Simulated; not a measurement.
# TaNi$_{3}$ under strain

These are results of DFT PBEsol, scalar-relativistic, plane waves, PAW, not measurements. (420 eV cutoff, 10×10×6 k-mesh, Gaussian smearing of 0.10 eV, no spin polarisation)

Starting point, cell and atoms relaxed:

```yaml
crystal:
  lattice:
    - [3.58906, 0.00000, 0.00000]
    - [0.00000, 3.58906, 0.00000]
    - [0.00000, 0.00000, 7.39144]
  atoms:
    - { symbol: Ta, position: [0.00000, 0.00000, 0.00000] }
    - { symbol: Ta, position: [0.50000, 0.50000, 0.50000] }
    - { symbol: Ni, position: [0.00000, 0.50000, 0.25000] }
    - { symbol: Ni, position: [0.50000, 0.00000, 0.25000] }
    - { symbol: Ni, position: [0.50000, 0.50000, 0.00000] }
    - { symbol: Ni, position: [0.50000, 0.00000, 0.75000] }
    - { symbol: Ni, position: [0.00000, 0.50000, 0.75000] }
    - { symbol: Ni, position: [0.00000, 0.00000, 0.50000] }
```

Deformation: shear that moves c along a by the strain times its height over the a-b plane, the cell held and the atoms relaxed, all within the symmetry that the strain leaves. Energies are extrapolated to zero smearing. Stress is positive in compression, on the Cartesian axes of the cell above. On this cell's mesh the reference holds a stress of up to 0.21 GPa.

Spin–orbit coupling is left out, which can shift energies with elements as heavy as these.

```
strain (%)  ΔE (meV/atom) a (Å) b (Å) c (Å)  σxx (GPa)  σyy (GPa)  σzz (GPa)  σyz (GPa)  σxz (GPa)  σxy (GPa)
      +0.0            0.0  3.589  3.589  7.391      -0.08      -0.08       0.21       0.00       0.00       0.00
      +2.0            2.0  3.589  3.589  7.393      -0.01      -0.10       0.36       0.00      -2.72       0.00
      +4.0            8.1  3.589  3.589  7.397       0.21      -0.16       0.82       0.00      -5.44       0.00
      +6.0              ?  3.589  3.589  7.405          ?          ?          ?          ?          ?          ?
      +8.0              ?  3.589  3.589  7.415          ?          ?          ?          ?          ?          ?
     +12.0           72.5  3.589  3.589  7.444       2.41      -0.80       5.71       0.00     -16.12       0.00
```

Problem. Fill in the row at +6.0 %.

Solution. ΔE 18.2 meV/atom; σxx 0.57 GPa; σyy -0.27 GPa; σzz 1.59 GPa; σyz 0.00 GPa; σxz -8.15 GPa; σxy 0.00 GPa.

Problem. Fill in the row at +8.0 %.

Solution. ΔE 32.4 meV/atom; σxx 1.06 GPa; σyy -0.42 GPa; σzz 2.66 GPa; σyz 0.00 GPa; σxz -10.83 GPa; σxy 0.00 GPa.

Cost: 6 runs of about 19 core-minutes in all, on Arm Neoverse V2 (shared hosts).